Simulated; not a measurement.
**NbAs$_{2}$: how the energy converges with the cutoff**

NbAs$_{2}$, P1, a = 4.986 Å, b = 4.995 Å, c = 7.797 Å, α, β, γ = 119.1°, 117.8°, 39.8°. The program: PBE, PAW, cutoff varied, Γ-centred 10×10×4 mesh on 6 atoms, Gaussian smearing 0.10 eV; no spin polarisation. Single points at one geometry with displaced atoms, the cutoff alone changed; ΔE is the energy at zero smearing over the run at 600 eV. The runs up to 350 eV lie under the cutoff recommended for these PAW datasets.

| cutoff (eV) | ΔE (meV/atom) |
| --- | --- |
| 200 | 3879.68 |
| 250 | 579.69 |
| 300 | 53.42 |
| 350 | 4.15 |
| 420 | ? |

Task: Assume ΔE falls exponentially with the cutoff, fit y = ln ΔE against x, the cutoff in eV, to the other rows, and predict the missing value.

Result: y = 8.264, 6.362, 3.978, 1.423. Means x = 275.0, y = 5.0068; Σ(Δx)² = 12500, ΣΔxΔy = -572.7; the slope is their ratio. y = 17.61 − 0.04581 x, a factor of ten per 50 eV. At 420 eV this gives ΔE = 0.20 meV/atom. The run gave 0.73, a ratio of 0.27. Between neighbouring rows the decay runs from a factor of ten per 45 eV to one per 93 eV, so one exponential is only a rough guide. The fast fall gives way to a slow tail, so a fit to low cutoffs promises convergence too early.

7 further runs of this set didn't finish or converge.

Cost: 6 runs of about 7.7 core-minutes in all, on Intel Xeon Processor @ 2.70GHz (shared hosts).